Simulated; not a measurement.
A run of the program:

Contents of input.yaml:

```yaml
crystal:
  lattice:
    - [0.0, 4.038, 4.038]
    - [4.038, 0.0, 4.038]
    - [4.038, 4.038, 0.0]
  atoms:
    - { symbol: Pr, position: [0.75, 0.75, 0.75], spin: 2.0 }
    - { symbol: Pr, position: [0.5, 0.5, 0.5], spin: 2.0 }
    - { symbol: S, position: [0.125, 0.625, 0.125] }
    - { symbol: S, position: [0.125, 0.125, 0.625] }
    - { symbol: S, position: [0.625, 0.125, 0.125] }
    - { symbol: S, position: [0.125, 0.125, 0.125] }
hamiltonian:
  xc: pbe
  pseudopotentials: { kind: paw }
magnetization:
  spin_polarized: true
kpoints:
  mp_grid: { grid: [6, 6, 6] }
scf:
  occupations: { method: fermi_dirac, width: 0.05 }
output:
  forces: true
  stress: true
  eigenvalues: true
```

Potentials or basis: built-in PAW.

Launch:

```console
$ dft run input.yaml --threads 2 --pin off --max-ram 5120MiB --backend cpu --events-out ev --progress --plain --runs-dir out
```

Hardware: 2 threads of Arm Neoverse V1 (shared host).

Problem. How long does it take, and how much memory?

Solution. It took 2.2 min on 2 threads of Arm Neoverse V1 (shared host), peak memory 0.68 GiB. Counts: scf iterations 48, plane waves 2637, k points 30, bands 42.
